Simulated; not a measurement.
# SCF questions for NaCd4As3

The cell (8 atoms) is NaCd4As3 as a measured crystal structure (space group R-3m). Source: COD entry 4326071, which need not be the ambient phase.

```
Na Cd As
1.0
     2.22730    1.28593   11.22700
    -2.22730    1.28593   11.22700
     0.00000   -2.57186   11.22700
Na Cd As
1 4 3
Direct
  0.50000 0.50000 0.50000
  0.09568 0.09568 0.09568
  0.90432 0.90432 0.90432
  0.29908 0.29908 0.29908
  0.70092 0.70092 0.70092
  0.22053 0.22053 0.22053
  0.77947 0.77947 0.77947
  0.00000 0.00000 0.00000
```

Numbers behind element symbols give the atom's place in this list.

These are results of an electronic-structure code, DFT, PBE, PAW, plane waves, scalar-relativistic, not measurements.

```
Plane-wave cutoff : 420 eV
k-point mesh      : 5×5×5 (Γ-centred)
Occupations       : Fermi–Dirac smearing, 0.03 eV
Spin              : off
```

The starting density is a sum of atomic densities corrected by a trained network, so it is already close to self-consistency.

Default run: converged in 6 iterations, with no gap on the k-mesh. The search for lower states is off, and runs that name a mixer don't switch to direct minimisation.

Question: What happens with Fermi–Dirac width 0.001 eV, no switch to direct minimisation (limit 70 iterations)?

Answer: Converged in 10 iterations: free energy shifted by +0.2 meV/atom, zero-width estimate unchanged, forces change by up to 0.006 eV/Å.

Question: Outcome with 1 band beyond the filled ones (limit 70 iterations)?

Answer: Converged in 7 iterations: the same free energy.

Question: Outcome with Anderson, β 0.2, history 12, no preconditioner (limit 70 iterations)?

Answer: Converged in 9 iterations: the same free energy.

Question: Change to Broyden, β 0.5, preconditioner Kerker scaled by the density of states (limit 70 iterations). Does it converge, and to what?

Answer: Converged in 7 iterations: the same free energy.

Question: Change to iteration limit 5. Does it converge, and to what?

Answer: Not converged after 5 iterations. The run is cut off after 5 iterations, too early to settle (residual 1.4e-02 eV at the start, 1.4e-06 eV at the end).

Question: Rank these settings by the iterations they needed, fewest first.
A. default SCF settings
B. linear mixing, β 0.2, no preconditioner
C. 1 band beyond the filled ones
D. Anderson, β 0.2, history 12, no preconditioner
E. linear mixing, β 0.7, Kerker

Answer: A (6), C (7), D (9), B (23), E (26).

Launched as:
```sh
dft run input.yaml --threads 2 --pin off --max-ram 5120MiB --backend cpu --events-out ev --progress --plain --runs-dir out
```

Machine: 2 threads of Arm Neoverse V2, with other jobs on the host.

Question: About how long does the default run take there, and how much memory does it need?

Answer: 9.2 s, 0.61 GiB (6 iterations, 19 k-points after symmetry).
